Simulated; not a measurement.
# SnSb: strong compression

How does SnSb answer strong compression, and how long do frozen cores keep up with all electrons? The runs shown use LAPW and crystal datasets. Companion runs by PAW are cited. Its runs: the reference run (LAPW); volume scaled by 1 (crystal datasets); volume scaled by 0.85 (LAPW); volume scaled by 0.65 (LAPW); volume scaled by 0.5 (LAPW).

Computed with an electronic-structure code (DFT PBE, with the methods named in each step, unless a step's input says otherwise).

## (1) The system as given

Symmetry: Fm-3m, No. 225, cubic system. The conventional cell has a = 6.130 Å, b = 6.130 Å, c = 6.130 Å, α = 90.00°, β = 90.00°, γ = 90.00°. Around Sn (site symmetry m-3m) lie 6 Sb at 3.06 Å. Sb (site symmetry m-3m) has 6 Sn at 3.06 Å as nearest neighbours.

Coordinates:

```
Sn Sb
1.0
     0.00000    3.06500    3.06500
     3.06500    0.00000    3.06500
     3.06500    3.06500    0.00000
Sn Sb
1 1
Direct
  0.00000 0.00000 0.00000
  0.50000 0.50000 0.50000
```

Whether this phase is the stable one at these pressures isn't tested.

Atoms are numbered in the order of the input: Sn1, Sb2.

## (2) The reference volume, LAPW

File input.yaml:

```yaml
crystal:
  lattice:
    - [0.0, 3.065, 3.065]
    - [3.065, 0.0, 3.065]
    - [3.065, 3.065, 0.0]
  atoms:
    - { symbol: Sn, position: [0.0, 0.0, 0.0] }
    - { symbol: Sb, position: [0.5, 0.5, 0.5] }
kpoints:
  mp_grid: { grid: [10, 10, 10] }
  band_path:
    path:
      - [0.0, 0.0, 0.0]
      - [0.5, 0.0, 0.5]
      - [0.625, 0.25, 0.625]
      - [0.375, 0.375, 0.75]
      - [0.0, 0.0, 0.0]
      - [0.5, 0.5, 0.5]
      - [0.5, 0.25, 0.75]
      - [0.5, 0.0, 0.5]
    npoints: 14
scf:
  occupations: { method: fermi_dirac, width: 0.05 }
hamiltonian:
  xc: pbe
  pseudopotentials: { kind: all_electron, lapw: { basis_error: 0.001 } }
output:
  forces: true
  stress: true
  eigenvalues: true
  populations: true
```

Launch:

```bash
dft run input.yaml --threads 1 --pin off --max-ram 2048MiB --backend cpu --events-out ev --progress --plain --runs-dir out
```

The log of the run:

```text
Sn: projections on atomic orbitals take those of the free atom 1s2 2s2 2p6 3s2 3p6 3d10 4s2 4p6 4d10 5s2 5p2, of charge +0.00 (hamiltonian.pseudopotentials.projection_atoms)
Sb: projections on atomic orbitals take those of the free atom 1s2 2s2 2p6 3s2 3p6 3d10 4s2 4p6 4d10 5s2 5p3, of charge +0.00 (hamiltonian.pseudopotentials.projection_atoms)
LAPW: plane waves up to 7.286 Å⁻¹, error target 1.0e-3 eV per atom; small_component_spin mean_spin; Sn in spheres of 1.539 Å, 22 of its electrons in bands, Dirac shells []; Sb in spheres of 1.526 Å, 23 of its electrons in bands, Dirac shells []
Engine: dft
Pseudopotentials: kind: all_electron
Pseudopotential: Sn, LAPW, valence charge 22, Koelling and Harmon's equation, gaussian nucleus
Pseudopotential: Sb, LAPW, valence charge 23, Koelling and Harmon's equation, gaussian nucleus
Functional definition: PBE
  parameter kappa = 0.804
  parameter beta = 0.06672455060314922
  exchange = pbe_x(kappa = kappa, mu = beta*pi^2/3)
  correlation = pbe_c(beta = beta)
Crystal: 2 atoms, lattice volume = 57.587 Å³
Basis set: ecut = 202.2415392728448 eV, 339 PW (Γ), exchange–correlation at level 2
Bands: 27, of which v1, the nominal top of the filled ones, is band 23 counted from 1 (22 counted from 0)
Symmetry: 48 space group operations
Space group: Fm-3m (ITA 225), of the structure as read, at distance tolerance 3.9e-5 Å
k-points: 47 of 1000
Non-local potential: Sn, projectors of the file, none
Non-local potential: Sb, projectors of the file, none
Initial density: superposition of atomic densities (chi_scale 0.1, normalization cell, long waves kept (reshape's long-wave potential 0.00 eV rms))
Initial wavefunctions: plane waves of lowest kinetic energy (no species holds an atomic orbital)
Functional: x = pbe(κ = 0.804, μ = 0.2195149727645171), c = pbe(β = 0.06672455060314922)
iter 1 solved again at ethr=1.70e-4 eV; its pass at ethr=1.00e-1 eV (dr2=7.65e-2 eV) is discarded
SCF iter   1: F=—  HF=-344457.613654 eV  |F-HF|=—  |Δ(HF+E_count)|=         —  Δρ=1.06e-2  dr2=7.70e-2  ethr=1.70e-4  ⟨swp⟩=3.0  Hψ=8412  notcnv=0
preconditioner: auto → Kerker (q_TF=auto, 2.618 Å⁻¹)  [metal: Δε(μ)=0.035 eV  Ē_g=17.388 eV  σ=0.050 eV  W_gap=0.17  n_scr=14 (ndim 8)  ℏωp=21.3 eV  f_vac=0.006  D(μ)=1.61/eV (n_scr^D=14)]
SCF iter   2: F=—  HF=-344457.599140 eV  |F-HF|=—  |Δ(HF+E_count)|=   1.45e-2  Δρ=7.01e-3  dr2=3.50e-2  ethr=1.70e-4  ⟨swp⟩=2.0  Hψ=3899  notcnv=0
SCF iter   3: F=—  HF=-344457.602051 eV  |F-HF|=—  |Δ(HF+E_count)|=   2.91e-3  Δρ=3.67e-3  dr2=1.16e-2  ethr=7.78e-5  ⟨swp⟩=2.0  Hψ=3815  notcnv=0
SCF iter   4: F=—  HF=-344457.603280 eV  |F-HF|=—  |Δ(HF+E_count)|=   1.23e-3  Δρ=1.36e-3  dr2=2.01e-3  ethr=2.58e-5  ⟨swp⟩=2.0  Hψ=3814  notcnv=0
SCF iter   5: F=—  HF=-344457.603509 eV  |F-HF|=—  |Δ(HF+E_count)|=   2.29e-4  Δρ=4.80e-4  dr2=2.26e-4  ethr=4.46e-6  ⟨swp⟩=2.0  Hψ=3818  notcnv=0
SCF iter   6: F=—  HF=-344457.603513 eV  |F-HF|=—  |Δ(HF+E_count)|=   3.47e-6  Δρ=2.94e-4  dr2=6.48e-5  ethr=5.03e-7  ⟨swp⟩=2.2  Hψ=3810  notcnv=0
SCF iter   7: F=—  HF=-344457.603554 eV  |F-HF|=—  |Δ(HF+E_count)|=   4.06e-5  Δρ=9.72e-5  dr2=7.69e-6  ethr=1.44e-7  ⟨swp⟩=3.0  Hψ=3993  notcnv=0
iter 8 solved again at ethr=1.32e-9 eV; its pass at ethr=1.71e-8 eV (dr2=5.92e-7 eV) is discarded
SCF iter   8: F=—  HF=-344457.603560 eV  |F-HF|=—  |Δ(HF+E_count)|=   6.05e-6  Δρ=2.26e-5  dr2=5.92e-7  ethr=1.32e-9  ⟨swp⟩=2.0  Hψ=6639  notcnv=0
SCF iter   9: F=-344457.603560 eV  HF=-344457.603560 eV  |F-HF|=1.21e-8  |Δ(HF+E_count)|=   9.33e-8  Δρ=8.09e-6  dr2=6.72e-8  ethr=1.32e-9  ⟨swp⟩=2.1  Hψ=3807  notcnv=0
SCF 1 converged in 9 iterations: F = -344457.603560 eV  dr2 = 6.72e-8
NSCF: frozen V_eff on 99 k-points
SCF converged after 9 iterations
Free energy (F): -344457.603560 eV
Harris-Foulkes:  -344457.603560 eV  (|F-HF|=1.21e-8)
Internal energy: -344457.591608 eV  (E = F + TS)
E sigma→0 (E₀):  -344457.597584 eV
Entropy (-TS):   -0.011952 eV (-5.976 meV/atom)
Fermi energy:    12.825713 eV
--- Per-component energies (eV) ---
  E_band       = -1607.494899
  E_kinetic    = 362655.872221
  E_xc         = -9141.679340
  E_electrostatic = -697971.784488  (all electrons and nuclei)
  E_smearing   = -0.011952  (= −TS)
  E_closure    = 0.000000  (closes the sum)
  E_atoms      = -344449.674827  (free atoms, spherical and without spin; not in F)
  Σ components = -344457.603560   (vs F -344457.603560, Δ=0.00e0)
  Basis errors (estimates in eV, not in F): energy 3.2e-4 per atom: plane waves 3.1e-4 (1.7e-4 summed), levels above the bands 7.5e-50, relativity 3.5e-8, radial functions 9.7e-6, core shells 2.0e-9; eigenvalues (radial functions only) 1.2e-6; not estimated: angular momenta, meshes, grids; target (lapw.basis_error) 1.0e-3; muffin-tin radii Sn 1.539 Å, Sb 1.526 Å
--- Forces (eV/Å), atoms counted from 1 ---
  atom   1  Sn     0.00000000    -0.00000000     0.00000000
  atom   2  Sb     0.00000000    -0.00000000     0.00000000
  max |Σ_I F_I| component: 5.83e-31 eV/Å
--- Stress (GPa, compression-positive) ---
        1.683410       0.000000       0.000000
        0.000000       1.683410      -0.000000
        0.000000      -0.000000       1.683410
  P = ⅓ Tr σ = 1.6834 GPa (16.834 kbar)
--- Band table (eV; the first three rows and the last of 47) ---
  k-point 0: bands = ["-131.1729", "-116.5745", "-84.1417", "-84.1417", "-84.1417", "-72.3589", "-72.3589", "-72.3589", "-15.9601", "-15.9601", "-15.9486", "-15.9486", "-15.9486", "-8.5892", "-8.5892", "-8.5798", "-8.5798", "-8.5798", "1.1265", "10.4487", "12.0593", "12.0593", "12.0593", "17.4194", "17.4194", "17.4194", "18.2817"]
  k-point 1: bands = ["-131.1729", "-116.5745", "-84.1417", "-84.1417", "-84.1417", "-72.3589", "-72.3589", "-72.3589", "-15.9599", "-15.9599", "-15.9485", "-15.9483", "-15.9483", "-8.5903", "-8.5903", "-8.5797", "-8.5792", "-8.5792", "1.2391", "9.5884", "12.0745", "12.0745", "12.6753", "16.8591", "16.8591", "16.9949", "18.1366"]
  k-point 2: bands = ["-131.1729", "-116.5745", "-84.1417", "-84.1417", "-84.1417", "-72.3589", "-72.3589", "-72.3589", "-15.9593", "-15.9593", "-15.9481", "-15.9475", "-15.9475", "-8.5935", "-8.5935", "-8.5795", "-8.5771", "-8.5771", "1.5739", "8.1736", "12.1371", "12.1371", "13.3563", "15.8428", "15.8428", "16.1907", "18.3754"]
  k-point 46: bands = ["-131.1729", "-116.5745", "-84.1417", "-84.1417", "-84.1417", "-72.3589", "-72.3589", "-72.3589", "-15.9606", "-15.9572", "-15.9477", "-15.9453", "-15.9427", "-8.6103", "-8.5923", "-8.5789", "-8.5728", "-8.5653", "4.0081", "5.9950", "8.2930", "8.9382", "12.9717", "15.5401", "17.5572", "19.5874", "20.3515"]
--- Löwdin populations: 2 sites ---
  site symbol       q [e]
     0     Sn     49.9827
     1     Sb     50.9650
  spilling = 0.000518 (of n_electrons = 101.000000)
```

It took 25 s on 1 thread of Arm Neoverse V1, shared host; peak memory 0.37 GiB.

Result: pressure 1.68 GPa; no gap.

At the corners of the path (eV, zero at the Fermi level):

```csv
point,band 20,band 21,band 22,band 23,band 24,band 25,band 26
Γ,-2.38,-0.77,-0.77,-0.77,4.59,4.59,4.59
X,-5.50,-5.11,-2.87,-2.87,2.57,6.85,6.85
U,-6.97,-4.65,-2.28,-1.65,4.43,4.55,5.33
K,-6.97,-4.65,-2.28,-1.65,4.43,4.55,5.33
Γ,-2.38,-0.77,-0.77,-0.77,4.59,4.59,4.59
L,-8.03,-0.16,-0.16,0.94,0.94,1.29,1.64
W,-6.95,-4.23,-4.23,1.00,1.78,5.71,5.71
X,-5.50,-5.11,-2.87,-2.87,2.57,6.85,6.85
```

## (3) Volume scaled by 1, crystal datasets

File input.yaml:

```yaml
crystal:
  lattice:
    - [0.0, 3.065, 3.065]
    - [3.065, 0.0, 3.065]
    - [3.065, 3.065, 0.0]
  atoms:
    - { symbol: Sn, position: [0.0, 0.0, 0.0] }
    - { symbol: Sb, position: [0.5, 0.5, 0.5] }
kpoints:
  mp_grid: { grid: [10, 10, 10] }
scf:
  occupations: { method: fermi_dirac, width: 0.05 }
hamiltonian:
  xc: pbe
  pseudopotentials: { kind: all_electron, datasets: crystal }
output:
  forces: true
  stress: true
  eigenvalues: true
  efg: { contact_densities: true }
```

Launch:

```bash
dft run input.yaml --threads 1 --pin off --max-ram 2048MiB --backend cpu --events-out ev --progress --plain --runs-dir out
```

The log of the run, shortened:

```text
[...]
Sn, Sb: output.efg is read without spin–orbit coupling, which moves field gradients at and beside such atoms by some per cent and up to a factor of two; PAW files take it under magnetization.noncollinear and magnetization.spin_orbit
[...]
[... 1 set-up line as earlier in the session ...]
Pseudopotential: Sn, paw, valence charge 14, recommended cutoff 240 eV (normal), Koelling and Harmon's equation, gaussian nucleus
Pseudopotential: Sb, paw, valence charge 15, recommended cutoff 240 eV (normal), Koelling and Harmon's equation, gaussian nucleus
[... 1 set-up line as earlier in the session ...]
[...]
Crystal: 2 atoms, lattice volume = 57.587 Å³
Basis set: ecut = 240 eV, 531 PW (Γ), exchange–correlation on 48×48×48 points (8 copies of the dense FFT grid, shifted against one another)
Bands: 19, of which v1, the nominal top of the filled ones, is band 15 counted from 1 (14 counted from 0)
[...]
  atom   1  Sn    -0.00000000     0.00000000    -0.00000000
  atom   2  Sb     0.00000000     0.00000000     0.00000000
[...]
--- Stress (GPa, compression-positive) ---
        1.682207      -0.000000      -0.000000
       -0.000000       1.682207       0.000000
       -0.000000      -0.000000       1.682207
  P = ⅓ Tr σ = 1.6822 GPa (16.822 kbar)
--- PAW observables at the nuclei: V_zz in 10²¹ V/m², potentials from the cell's mean, atoms counted from 1 ---
  atom   1  Sn V_zz =    +0.000000   η = 0.0000   by run symmetry: forbidden
            electrostatic potential = -8173.633059 V   contact ρ = 1236323.097773 e/Å³
  atom   2  Sb V_zz =    -0.000000   η = 0.0000   by run symmetry: forbidden
            electrostatic potential = -8410.377494 V   contact ρ = 1349988.539907 e/Å³
--- Band table (eV; the first three rows and the last of 47) ---
  k-point 0: bands = ["-15.9606", "-15.9606", "-15.9490", "-15.9490", "-15.9490", "-8.5892", "-8.5892", "-8.5797", "-8.5797", "-8.5797", "1.1264", "10.4487", "12.0593", "12.0593", "12.0593", "17.4194", "17.4194"]
[...]
```

Run time: 7.8 s. Hardware: 1 thread of Arm Neoverse V1, shared host; peak memory 0.44 GiB.

This run gives: pressure 1.68 GPa; no gap.

## (4) Volume scaled by 0.85, LAPW

File input.yaml:

```yaml
crystal:
  lattice:
    - [0.0, 2.903377147, 2.903377147]
    - [2.903377147, 0.0, 2.903377147]
    - [2.903377147, 2.903377147, 0.0]
  atoms:
    - { symbol: Sn, position: [0.0, 0.0, 0.0] }
    - { symbol: Sb, position: [0.5, 0.5, 0.5] }
kpoints:
  mp_grid: { grid: [10, 10, 10] }
  band_path:
    path:
      - [0.0, 0.0, 0.0]
      - [0.5, 0.0, 0.5]
      - [0.625, 0.25, 0.625]
      - [0.375, 0.375, 0.75]
      - [0.0, 0.0, 0.0]
      - [0.5, 0.5, 0.5]
      - [0.5, 0.25, 0.75]
      - [0.5, 0.0, 0.5]
    npoints: 6
scf:
  occupations: { method: fermi_dirac, width: 0.05 }
hamiltonian:
  xc: pbe
  pseudopotentials: { kind: all_electron, lapw: { basis_error: 0.001 } }
output:
  forces: true
  stress: true
  eigenvalues: true
  populations: true
```

Launch:

```bash
dft run input.yaml --threads 1 --pin off --max-ram 2048MiB --backend cpu --events-out ev --progress --plain --runs-dir out
```

The log of the run, shortened:

```text
Sn: projections on atomic orbitals take those of the free atom 1s2 2s2 2p6 3s2 3p6 3d10 4s2 4p6 4d10 5s2 5p2, of charge +0.00 (hamiltonian.pseudopotentials.projection_atoms)
Sb: projections on atomic orbitals take those of the free atom 1s2 2s2 2p6 3s2 3p6 3d10 4s2 4p6 4d10 5s2 5p3, of charge +0.00 (hamiltonian.pseudopotentials.projection_atoms)
LAPW: plane waves up to 7.816 Å⁻¹, error target 1.0e-3 eV per atom; small_component_spin mean_spin; Sn in spheres of 1.456 Å, 22 of its electrons in bands, Dirac shells []; Sb in spheres of 1.447 Å, 23 of its electrons in bands, Dirac shells []
[...]
[... 4 set-up lines as earlier in the session ...]
[...]
SCF iter   9: F=-344457.193354 eV  HF=-344457.193354 eV  |F-HF|=2.21e-9  |Δ(HF+E_count)|=   1.26e-7  Δρ=7.78e-6  dr2=4.55e-8  ethr=1.13e-9  ⟨swp⟩=2.0  Hψ=3662  notcnv=0
[...]
NSCF: frozen V_eff on 43 k-points
SCF converged after 9 iterations
Free energy (F): -344457.193354 eV
[...]
E sigma→0 (E₀):  -344457.187545 eV
Entropy (-TS):   -0.011618 eV (-5.809 meV/atom)
Fermi energy:    15.984713 eV
[...]
--- Forces (eV/Å), atoms counted from 1 ---
  atom   1  Sn     0.00000000    -0.00000000    -0.00000000
  atom   2  Sb    -0.00000000    -0.00000000    -0.00000000
[...]
--- Stress (GPa, compression-positive) ---
       15.530432      -0.000000       0.000000
       -0.000000      15.530432      -0.000000
        0.000000      -0.000000      15.530432
  P = ⅓ Tr σ = 15.5304 GPa (155.304 kbar)
--- Band table (eV; the first three rows and the last of 47) ---
[...]
--- Löwdin populations: 2 sites ---
  site symbol       q [e]
     0     Sn     49.9981
     1     Sb     50.9389
  spilling = 0.000625 (of n_electrons = 101.000000)
```

Run time: 20 s. Hardware: 1 thread of Arm Neoverse V1, shared host; peak memory 0.38 GiB.

Result: pressure 15.53 GPa; no gap.

## (5) Volume scaled by 0.65, LAPW

Changes to input.yaml since step 4:

```diff
@@ -2,5 +2,5 @@
   lattice:
-    - [0.0, 2.903377147, 2.903377147]
-    - [2.903377147, 0.0, 2.903377147]
-    - [2.903377147, 2.903377147, 0.0]
+    - [0.0, 2.6550228579, 2.6550228579]
+    - [2.6550228579, 0.0, 2.6550228579]
+    - [2.6550228579, 2.6550228579, 0.0]
   atoms:
```

Launch:

```bash
dft run input.yaml --threads 1 --pin off --max-ram 2048MiB --backend cpu --events-out ev --progress --plain --runs-dir out
```

The log of the run, shortened:

```text
Sn: projections on atomic orbitals take those of the free atom 1s2 2s2 2p6 3s2 3p6 3d10 4s2 4p6 4d10 5s2 5p2, of charge +0.00 (hamiltonian.pseudopotentials.projection_atoms)
Sb: projections on atomic orbitals take those of the free atom 1s2 2s2 2p6 3s2 3p6 3d10 4s2 4p6 4d10 5s2 5p3, of charge +0.00 (hamiltonian.pseudopotentials.projection_atoms)
LAPW: plane waves up to 8.741 Å⁻¹, error target 1.0e-3 eV per atom; small_component_spin mean_spin; Sn in spheres of 1.330 Å, 22 of its electrons in bands, Dirac shells []; Sb in spheres of 1.325 Å, 23 of its electrons in bands, Dirac shells []
[...]
[... 4 set-up lines as earlier in the session ...]
[...]
SCF iter   9: F=-344454.494161 eV  HF=-344454.494161 eV  |F-HF|=2.15e-9  |Δ(HF+E_count)|=   6.61e-8  Δρ=7.25e-6  dr2=2.43e-8  ethr=6.00e-10  ⟨swp⟩=2.0  Hψ=3554  notcnv=0
[...]
NSCF: frozen V_eff on 43 k-points
SCF converged after 9 iterations
Free energy (F): -344454.494161 eV
[...]
E sigma→0 (E₀):  -344454.489579 eV
Entropy (-TS):   -0.009165 eV (-4.582 meV/atom)
Fermi energy:    22.485544 eV
[...]
--- Forces (eV/Å), atoms counted from 1 ---
  atom   1  Sn     0.00000000    -0.00000000    -0.00000000
  atom   2  Sb    -0.00000000    -0.00000000    -0.00000000
[...]
--- Stress (GPa, compression-positive) ---
       71.155106       0.000000      -0.000000
        0.000000      71.155106       0.000000
       -0.000000       0.000000      71.155106
  P = ⅓ Tr σ = 71.1551 GPa (711.551 kbar)
--- Band table (eV; the first three rows and the last of 47) ---
[... band rows left out ...]
[...]
--- Löwdin populations: 2 sites ---
  site symbol       q [e]
     0     Sn     50.0248
     1     Sb     50.8882
  spilling = 0.000861 (of n_electrons = 101.000000)
```

Wall time 22 s (1 thread of Arm Neoverse V1, shared host); peak memory 0.39 GiB.

In short: pressure 71.16 GPa; no gap.

## (6) Volume scaled by 0.5, LAPW

Changes to input.yaml since step 5:

```diff
@@ -2,5 +2,5 @@
   lattice:
-    - [0.0, 2.6550228579, 2.6550228579]
-    - [2.6550228579, 0.0, 2.6550228579]
-    - [2.6550228579, 2.6550228579, 0.0]
+    - [0.0, 2.4326921121, 2.4326921121]
+    - [2.4326921121, 0.0, 2.4326921121]
+    - [2.4326921121, 2.4326921121, 0.0]
   atoms:
```

Launch:

```bash
dft run input.yaml --threads 1 --pin off --max-ram 2048MiB --backend cpu --events-out ev --progress --plain --runs-dir out
```

The log of the run, shortened:

```text
Sn: projections on atomic orbitals take those of the free atom 1s2 2s2 2p6 3s2 3p6 3d10 4s2 4p6 4d10 5s2 5p2, of charge +0.00 (hamiltonian.pseudopotentials.projection_atoms)
Sb: projections on atomic orbitals take those of the free atom 1s2 2s2 2p6 3s2 3p6 3d10 4s2 4p6 4d10 5s2 5p3, of charge +0.00 (hamiltonian.pseudopotentials.projection_atoms)
LAPW: plane waves up to 9.712 Å⁻¹, error target 1.0e-3 eV per atom; small_component_spin mean_spin; Sn in spheres of 1.217 Å, 32 of its electrons in bands, Dirac shells []; Sb in spheres of 1.216 Å, 23 of its electrons in bands, Dirac shells []
[...]
[... 1 set-up line as earlier in the session ...]
Pseudopotential: Sn, LAPW, valence charge 32, Koelling and Harmon's equation, gaussian nucleus
[... 2 set-up lines as earlier in the session ...]
[...]
SCF iter   9: F=-344447.673021 eV  HF=-344447.673021 eV  |F-HF|=3.73e-9  |Δ(HF+E_count)|=   7.60e-8  Δρ=7.82e-6  dr2=1.09e-8  ethr=4.04e-10  ⟨swp⟩=2.0  Hψ=4326  notcnv=0
[...]
NSCF: frozen V_eff on 43 k-points
SCF converged after 9 iterations
Free energy (F): -344447.673021 eV
[...]
E sigma→0 (E₀):  -344447.669523 eV
Entropy (-TS):   -0.006997 eV (-3.498 meV/atom)
Fermi energy:    30.679983 eV
[...]
--- Forces (eV/Å), atoms counted from 1 ---
  atom   1  Sn    -0.00000000     0.00000000     0.00000000
  atom   2  Sb     0.00000000     0.00000000     0.00000000
[...]
--- Stress (GPa, compression-positive) ---
      206.616886      -0.000000       0.000000
       -0.000000     206.616886       0.000000
        0.000000       0.000000     206.616886
  P = ⅓ Tr σ = 206.6169 GPa (2066.169 kbar)
--- Band table (eV; the first three rows and the last of 47) ---
[...]
--- Löwdin populations: 2 sites ---
  site symbol       q [e]
     0     Sn     50.0523
     1     Sb     50.8139
  spilling = 0.001325 (of n_electrons = 101.000000)
```

Wall time 28 s (1 thread of Arm Neoverse V1, shared host); peak memory 0.41 GiB.

Read from it: pressure 206.62 GPa; no gap.

At the corners of the path (eV, zero at the Fermi level):

```csv
point,band 24,band 25,band 26,band 27,band 28,band 29,band 30
Γ,-19.49,-1.87,-1.87,-1.87,3.84,5.15,5.15
X,-12.33,-11.44,-6.70,-6.70,-4.62,-0.07,10.74
U,-12.01,-10.99,-10.45,-5.44,-2.03,3.78,8.25
K,-12.01,-10.99,-10.45,-5.44,-2.03,3.78,8.25
Γ,-19.49,-1.87,-1.87,-1.87,3.84,5.15,5.15
L,-14.62,-13.55,-0.64,-0.64,0.17,0.17,1.73
W,-11.44,-10.26,-9.59,-9.59,3.12,3.46,4.94
X,-12.33,-11.44,-6.70,-6.70,-4.62,-0.07,10.74
```

## (7) The series in one table

The PAW rows are taken from companion runs at the same settings.

| method | volume over the first | volume (Å³/atom) | pressure (GPa) | SCF cycles, all passes |
| --- | --- | --- | --- | --- |
| LAPW | 1 | 28.793 | 1.68 | 9 |
| LAPW | 0.85 | 24.474 | 15.53 | 9 |
| LAPW | 0.65 | 18.716 | 71.16 | 9 |
| LAPW | 0.5 | 14.397 | 206.62 | 9 |
| PAW | 1 | 28.793 | 1.68 | 6 |
| PAW | 0.85 | 24.474 | 15.53 | 6 |
| PAW | 0.65 | 18.716 | 71.19 | 7 |
| PAW | 0.5 | 14.397 | 206.74 | 6 |
| crystal datasets | 1 | 28.793 | 1.68 | 9 |

## (8) Outcome

| quantity | value |
| --- | --- |
| LAPW pressure at 0.5 of the volume | 206.6 GPa |
| PAW pressure at 0.5 of the volume | 206.7 GPa |
| fitted bulk modulus at zero pressure (LAPW) | 54 GPa |
| its pressure derivative | 4.55 |

What this shows: By LAPW the pressure climbs to 207 GPa at 0.5 of the first volume. One third-order Birch-Murnaghan curve follows these points (B₀ = 54 GPa, B′ = 4.55, misfit at most 0.33 GPa). A fit over so wide a range leans to the high pressures, so B₀ can be off by several per cent. Where LAPW's pressure is over 3 GPa, PAW's departs from it by at most 0.1 %, at 0.5 of the volume. The ions are at rest, and the electrons smeared by 0.05 eV. Spin-orbit coupling is left out, though the cell holds Sb; in elements this heavy it can shift bands and gaps by tenths of an eV.
